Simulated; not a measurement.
Which way does ZrO2 + HfS2 ⇌ ZrS2 + HfO2 run?

Plane-wave DFT with scalar-relativistic PAW potentials, cutoff 420 eV, Γ-centred meshes chosen by cell and gap, Gaussian smearing with energies taken to zero width. Every cell was relaxed (cell and atoms) in a run of its own, within the symmetry of its start. Functional: LDA.

Total energies hold large constants for each element; a whole number of eV per atom of each element is taken off below, which cancels in a balanced reaction.

```tsv
compound	lowest structure computed	structures tried	V (Å³/atom)	gap on mesh (eV)	E (eV per formula unit, common shift removed)
ZrO2	P2_1/c	9	11.35	3.60	-12.6457
HfS2	P-3m1	2	20.75	0.58	-5.6834
ZrS2	P-3m1	2	21.10	0.47	-6.2762
HfO2	P2_1/c	6	11.12	3.94	-12.1693
```

Q: Work out the reaction energy at 0 K.

A: ΔE = E(ZrS2) + E(HfO2) − E(ZrO2) − E(HfS2) = -0.116 eV, or -11 kJ per mole of reaction (-19 meV/atom). The right side is lower: Zr takes S and Hf takes O. All four are computed as solids; where they are solids at ordinary conditions entropy changes little. A lower structure that wasn't tried would shift the value, and mixed crystals may lie lower than either side.

Spin-orbit coupling is left out, which matters for the bands of heavy elements. Each cell of HfS2, ZrS2 holds layers, and where no dispersion correction was added their binding is poorly described.

Cost: 4 timed runs behind this (LDA cell relaxation; inputs of 3 to 12 atoms) took 31 s to 2.8 min of wall time each, on 1 to 8 threads of various AMD EPYC and Intel Xeon processors. Launch command of the longest: `dft run input.yaml --threads 8 --pin off --max-ram 20480MiB --backend cpu --events-out ev --progress --plain --runs-dir out`. The hosts were shared with other jobs. The program was a development build.
